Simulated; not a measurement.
The following input was run with an electronic-structure code.

```yaml
crystal:
  lattice:
    - [1.7776164145, 1.0263073154, 5.7080202962]
    - [-1.7776164145, 1.0263073154, 5.7080202962]
    - [0.0, -2.0526146308, 5.7080202962]
  atoms:
    - { symbol: "Y", position: [0.5, 0.5, 0.5] }
    - { symbol: Cu, position: [0.0, 0.0, 0.0] }
    - { symbol: O, position: [0.1067076656, 0.1067076656, 0.1067076656] }
    - { symbol: O, position: [0.8932923344, 0.8932923344, 0.8932923344] }
basis:
  ecutwfc: 420
kpoints:
  mp_grid: { grid: [9, 9, 9] }
hamiltonian:
  xc: pbesol
scf:
  occupations: { method: gaussian, width: 0.02 }
output:
  forces: true
  stress: true
  eigenvalues: true
relax:
  adjacent_minimum: "off"
  f_tol: 0.005
  max_steps: 50
  cell: { stress_tol: 0.05 }
```

It can be run as
```bash
dft run input.yaml --threads 1 --pin off --backend cpu --events-out ev --progress --plain --runs-dir out  # memory cap (--max-ram) not shown
```

All numbers below come from DFT PBEsol, scalar-relativistic, plane waves, PAW.

Part of what the program printed, abridged (final results; tables in files aren't shown):

```
SCF 8 converged in 6 iterations: F = -11510.061897 eV  dr2 = 1.24e-11
SCF converged after 6 iterations
Free energy (F): -11510.061897 eV
Harris-Foulkes:  -11510.061897 eV  (|F-HF|=3.64e-12)
Internal energy: -11510.061897 eV  (E = F + TS)
E sigma→0 (E₀):  -11510.061897 eV
Fermi energy:    9.956000 eV
--- Per-component energies (eV) ---
  E_band       = -598.992388
  E_kinetic    = 956.428911
  E_local      = -6776.119353  (includes V_loc(G=0)·N_el)
  E_nonlocal   = 544.037096
  E_hartree    = 2879.198178
  E_xc         = -406.683342
  E_vxc        = -500.839541  (∫ρ·V_xc dr)
  E_paw        = -4707.635323  (= ΣΔE_a)
  E_vpaw       = -580.900820  (= ΣTr[D̂ρ^β])
  E_aug_tail   = 0.005163  (compensation charges beyond the density's cutoff)
  E_ewald      = -3999.718777
  E_core_change = 0.425551  (= ΣΔE_core)
  E_smearing   =  0.000000  (= −TS)
--- Forces (eV/Å), atoms counted from 1 ---
  atom   1  Y      0.00000000     0.00000000     0.00000000
  atom   2  Cu     0.00000000     0.00000000     0.00000000
  atom   3  O      0.00000000     0.00000000     0.00005315
  atom   4  O      0.00000000     0.00000000    -0.00005315
--- Stress (GPa, compression-positive) ---
       -0.003610       0.000000       0.000000
        0.000000      -0.003610       0.000000
        0.000000       0.000000      -0.002571
  P = ⅓ Tr σ = -0.0033 GPa (-0.033 kbar)
--- Band table (eV; the first three rows and the last of 85) ---
  k-point 0: bands = ["-102.1206", "-59.8906", "-59.5526", "-59.5526", "-32.2156", "-12.8685", "-12.0283", "-12.0283", "-9.3613", "-7.8437", "2.5389", "4.2174", "4.2174", "5.6363", "6.1795", "6.5736", "6.5736", "7.5246", "7.5246", "7.9134", "7.9134", "11.3589", "13.5225", "13.5225", "14.6130", "15.4390"]
  k-point 1: bands = ["-102.1205", "-59.8906", "-59.5527", "-59.5526", "-32.2061", "-12.8206", "-12.2619", "-12.0497", "-9.1180", "-7.9501", "2.6653", "4.1895", "4.3100", "5.7074", "5.9273", "6.4464", "6.6961", "7.5155", "7.5613", "7.9598", "7.9697", "11.5564", "13.3261", "13.7106", "14.5105", "15.5578"]
  k-point 2: bands = ["-102.1205", "-59.8905", "-59.5530", "-59.5527", "-32.1818", "-12.7965", "-12.6250", "-12.1034", "-8.6715", "-8.1755", "2.9968", "4.1878", "4.5484", "5.2620", "5.8924", "6.1505", "6.9865", "7.5313", "7.6473", "8.1111", "8.1130", "11.9161", "13.0749", "14.1825", "14.2153", "15.6403"]
  k-point 84: bands = ["-102.1205", "-59.8906", "-59.5527", "-59.5526", "-32.2060", "-12.8460", "-12.2549", "-12.0499", "-8.9026", "-8.1853", "3.6219", "4.0181", "4.6090", "4.8826", "5.5552", "5.6774", "6.4919", "7.5171", "7.5650", "8.5246", "8.5861", "12.4979", "13.0429", "13.4296", "13.6521", "15.2739"]
--- Relaxed structure (6 steps of the walk, 6 accepted, 2 SCFs on fresh bases) ---
  F+E_penalty+E_count = -11510.06189686 eV   max|allowed force component| = 5.315e-5 eV/Å   (the final SCF, on the basis selected at the relaxed cell)
  cell:  # Å, volume = 60.2058 Å³
    - [1.75720666, 1.01452374, 5.62862342]
    - [-1.75720666, 1.01452374, 5.62862342]
    - [0.0, -2.02904748, 5.62862342]
  atoms:
    - { symbol: Y, position: [0.49999999, 0.49999999, 0.49999999] }
    - { symbol: Cu, position: [0.0, 0.0, 0.0] }
    - { symbol: O, position: [0.10661252, 0.10661252, 0.10661252] }
    - { symbol: O, position: [0.89338747, 0.89338747, 0.89338747] }
```

The relaxation met its thresholds.

The PBEsol cell relaxation behind this (4 atoms in its input) took 71 s of wall time on one thread (processor not recorded). The program was a development build.
